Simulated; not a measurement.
# Structures of Sr2TaGaO6: which is lowest?

Plane-wave DFT with scalar-relativistic PAW potentials, cutoff 420 eV, Γ-centred meshes chosen by cell and gap, Gaussian smearing with energies taken to zero width. Every cell was relaxed (cell and atoms) in a run of its own, within the symmetry of its start. Functional: PBE.

Relaxed structures (starts from databases or built by putting these elements on another compound's sites):
A. Fm-3m, 10 atoms in the computed cell, a = 7.970 Å; sites (symmetry × multiplicity) Sr -43m × 8, Ta m-3m × 4, Ga m-3m × 4, O 4m.m × 24; start: built
B. I4/m, 10 atoms in the computed cell, a = 5.612 Å, c = 8.011 Å; sites (symmetry × multiplicity) Sr -4.. × 4, Ta 4/m.. × 2, Ga 4/m.. × 2, O 4.. × 4 + m.. × 8; start: database

Rank them by energy. Could pressure change the order?

| structure | group | E − E(lowest) (meV/atom) | V (Å³/atom) | gap on mesh (eV) |
| --- | --- | --- | --- | --- |
| B | I4/m | 0.0 | 12.61 | 4.12 |
| A | Fm-3m | 4.7 | 12.66 | 3.99 |

B is lowest, 5 meV/atom under A. The lowest is also the densest of these, so pressure wouldn't bring one of the others in at first order. Other structures may lie lower than all of these, and vibrations aren't counted.

Spin-orbit coupling is left out, which matters for the bands of heavy elements.

Of two timed runs behind this (PBE cell relaxation; inputs of 10 atoms), the shorter needed 15 s of wall time and the longer 70 s, on one thread of Arm Neoverse V1 or Arm Neoverse V2. Launch command: `dft run input.yaml --threads 1 --pin off --max-ram 2560MiB --backend cpu --events-out ev --progress --plain --runs-dir out`. The hosts were shared with other jobs. The program was a development build.
